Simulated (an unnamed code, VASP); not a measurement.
**GaN: VASP beside the unnamed code**

```
Ga N
1.0
     0.00000    2.25350    2.25350
     2.25350    0.00000    2.25350
     2.25350    2.25350    0.00000
Ga N
1 1
Direct
  0.00000 0.00000 0.00000
  0.75000 0.75000 0.83237
```

Change from the starting cell: all N atoms moved +0.263 Å, as atom 2 along Cartesian [1 1 0].

Alike in both runs: task single point; functional PBE; k mesh 10 × 10 × 10; occupations gaussian, width 0.05 eV; no spin polarisation.

|  | VASP | unnamed code |
| --- | --- | --- |
| version | VASP 6.6.1 | unnamed code |
| potentials or method | VASP PAW PBE potentials, release 64 (Ga_d, N) | scalar-relativistic, plane waves, PAW |
| plane-wave cutoff (eV) | 520 | 420 |
| valence electrons in the cell | 18 | 18 |

```csv
,VASP,unnamed code,unnamed code less VASP
gap on the k mesh at the Fermi level (eV),1.43,1.43,-0.003
least direct gap on the mesh (eV),1.43,1.43,-0.003
pressure (GPa),12.0,12.3,+0.27
largest component of the traceless stress (GPa),12.90,13.29,+0.392
rms of the force components (eV/Å),2.344,2.394,+0.0504
```

Atom by atom the forces differ by 0.051 eV/Å (rms over components). The functional is the same, so the differences come from potentials, cutoffs and numerics.

Caveats: forces of over 1 eV/Å show positions far from the minimum, so gaps and moduli don't describe the material at rest.
